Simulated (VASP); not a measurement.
Runs of VASP 6.6.1 on TmB2. Symmetry: P6/mmm, No. 191, hexagonal system. Conventional cell: a = 3.257 Å, b = 3.257 Å, c = 3.747 Å, α = 90.00°, β = 90.00°, γ = 120.00°. Tm (site symmetry 6/mmm) is surrounded by 12 B at 2.65 Å. B (site symmetry -6m2) is surrounded by 3 B at 1.88 Å. 

```csv
level,pressure (GPa),moment (μB)
revPBE,-,1.62
r2SCAN,(b),1.84
LDA,-,1.53
BLYP,-,(a)
RPBE,-,1.62
PW91,-,1.55
PBEsol,-,1.60
SCAN,-0.1,1.82
AM05,-,1.57
```

Alike in all rows: task band structure; potentials or basis VASP PAW PBE potentials, release 64 (Tm, B); spin collinear, ferromagnetic start; cell as given; k mesh 7 × 7 × 5; cutoff (eV) 520; smearing fermi-dirac 0.05 eV.

**Question.** Fill in the values left out.

**Answer.** (a) 1.56; (b) 1.0.

Caveats: the magnetic or orbital state may not be the lowest; the PAW data sets were made with another functional, which shifts forces and pressure a little.

Runs at the PBE level aren't shown here.

Time and hardware: 9 timed runs behind this (inputs of 3 atoms) needed 6.2 to 26 min of wall time each (median 7.9 min), on one MPI rank of Intel Xeon Platinum 8259CL (Skylake/Cascade Lake). The hosts were shared with other jobs.
